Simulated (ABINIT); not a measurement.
Here is an ABINIT 10.8.3 (patched build) calculation.

File run.abi:

```
# Datasets: ground state, then fixed potential
ndtset 2

# Pseudopotentials
pp_dirpath "./"
pseudos "Hg.GGA_PBE-JTH.xml, S.GGA_PBE-JTH.xml"

# Structure
acell 3*1.0
rprim
     0.0000000000     5.5290551817     5.5290551817
     5.5290551817     0.0000000000     5.5290551817
     5.5290551817     5.5290551817     0.0000000000
ntypat 2
znucl 80 16
natom 2
typat 1 2
xred
     0.0000000000     0.0000000000     0.0000000000
     0.7500000000     0.7500000000     0.7500000000

# Plane-wave basis
ecut 24.0
pawecutdg 46.0

# Exchange and correlation
ixc 7

# Bands and occupations
occopt 3
tsmear 0.05 eV

# SCF cycle
nstep 100

# Output
iomode 3
prtwf 0
prteig 0
prtebands 0
enunit 1
prtden1 1

# Dataset 1
kptopt1 1
ngkpt1 8 8 8
nshiftk1 1
shiftk1 0.0 0.0 0.0
nband1 13
tolvrs1 1.0e-9

# Dataset 2: bands along G-X-W-K-G-L-U-W-L-K
iscf2 -2
getden2 1
nband2 19
nbdbuf2 4
tolwfr2 1.0e-11
kptopt2 -9
ndivsm2 5
prteig2 1
kptbounds2
     0.0000000000     0.0000000000     0.0000000000
     0.5000000000     0.0000000000     0.5000000000
     0.5000000000     0.2500000000     0.7500000000
     0.3750000000     0.3750000000     0.7500000000
     0.0000000000     0.0000000000     0.0000000000
     0.5000000000     0.5000000000     0.5000000000
     0.6250000000     0.2500000000     0.6250000000
     0.5000000000     0.2500000000     0.7500000000
     0.5000000000     0.5000000000     0.5000000000
     0.3750000000     0.3750000000     0.7500000000
```

Potentials or basis: JTH PAW PBE v2.0.

Command:

```console
$ abinit run.abi > log 2>&1
```

(1) Estimate the pressure.

(2) What does it give for the band gap on the k mesh?

## Answers

(1) -1.0 GPa.

(2) none (metal or under the smearing width).

Caveat: the PAW data sets were made with another functional, which shifts forces and pressure a little; spin-orbit coupling is left out, which moves the levels of the heavy elements.

Time and hardware: the LDA band structure behind this (2 atoms in its input) took 3 min of wall time on one thread of Intel Xeon Platinum 8375C (Ice Lake). The host was shared, so the time is rough.
